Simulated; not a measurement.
TiAs, 4 atoms in the cell. Symmetry: P6_3/mmc, No. 194, hexagonal system. Conventional cell: a = 3.680 Å, b = 3.680 Å, c = 6.024 Å, α = 90.00°, β = 90.00°, γ = 120.00°. As (site symmetry -6m2) has 6 Ti at 2.60 Å as nearest neighbours. Ti (site symmetry -3m) has 6 As at 2.60 Å as nearest neighbours. The cell is a database's computed one.

```yaml
Program: an electronic-structure code
Task: relaxation of cell and atoms
Functional: r2SCAN
Potentials_or_basis: built-in PAW
Cutoff: "500 eV (not typed: the program's choice for these potentials)"
k_mesh: 8 × 8 × 5
Occupations: fermi-dirac, width 0.05 eV
Spin: no spin polarisation
```

Potentials or basis: built-in PAW.

Run with:

```console
$ dft run input.yaml --threads 2 --pin off --max-ram 5632MiB --backend cpu --events-out ev --progress --plain --runs-dir out
```

Hardware: 2 threads of AMD EPYC 7R43 64-Core Processor (Zen 3), with other jobs on the host.

**Question.** How long does it take, and how much memory?

**Answer.** It took 14 s on 2 threads of AMD EPYC 7R43 64-Core Processor (Zen 3), on a shared host, peak memory 0.6 GiB. Counts: scf iterations 24, plane waves 1787, k points 30, bands 33, ion steps 4.
